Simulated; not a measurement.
# How fast does H move in AlP?

Computed with DFT PBEsol, scalar-relativistic, plane waves, PAW. Run with 420 eV cutoff, 2×2×2 k-mesh, Gaussian smearing of 0.02 eV, no spin polarisation.

Host crystal, relaxed:

```
Al P
1.0
     3.86169    0.00000    0.00000
    -1.93084    3.34432    0.00000
     0.00000    0.00000    6.33963
Al P
2 2
Cartesian
  0.0000 2.2295 0.0006
  1.9308 1.1148 3.1704
  0.0000 2.2295 2.3768
  1.9308 1.1148 5.5466
```

In a supercell of 32 host sites with charge -1, interstitial H hops to an equivalent place, moving 3.18 Å. Climbing-image nudged elastic band at fixed cell; the order of the saddle wasn't checked, and the small cell leaves errors of about a tenth of an eV. Zero-point motion and tunnelling, which matter for H, are left out.

```tsv
image	path (Å)	E − E(0) (eV)
0	0.00	0.000
1	0.98	0.563
2	1.95	1.209
3	2.84	0.501
4	3.72	0.000
```

**Question.** What are the barriers forward and back, and what attempt frequency does the shape suggest?

**Answer.** Forward 1.21 eV, back 1.21 eV, the ends being level. For a sinusoidal profile E_b sin²(πx/l), with the H atom alone moving, ν = (1/l)√(E_b/2m) = 2.4×10¹³ s⁻¹, within an order of magnitude of the customary 10¹³ s⁻¹; a true prefactor needs the vibrations at the minimum and at the saddle.

**Question.** With ν = 10¹³ s⁻¹, give the forward jump rate along this one path, the wait 1/k for that jump, the diffusivity D ≈ l²k and the distance √(Dt) covered in an hour at 300, 600 and 1000 K, taking the host as solid throughout.

**Answer.** k = ν exp(−E_b/k_BT):
| T (K) | k (1/s) | wait (s) | D (cm²/s) | √(Dt) in 1 h (nm) |
| --- | --- | --- | --- | --- |
| 300 | 4.8×10⁻⁸ | 2.1×10⁷ | 4.8×10⁻²³ | 4.2×10⁻³ |
| 600 | 693 | 1.4×10⁻³ | 7.0×10⁻¹³ | 502 |
| 1000 | 8.0×10⁶ | 1.2×10⁻⁷ | 8.1×10⁻⁹ | 5.4×10⁴ |

D = l²k holds for six equivalent jumps in three dimensions (z l²k/6) and is a scale otherwise. Long-range transport needs a connected net of such jumps, and traps slow it. D is that of an interstitial already there. An error of 0.1 eV in the barrier changes k by a factor of 48 at 300 K and 3.2 at 1000 K.

Cost: 1 run of about 14 core-minutes, on Intel Xeon Platinum 8488C (Sapphire Rapids) (shared hosts).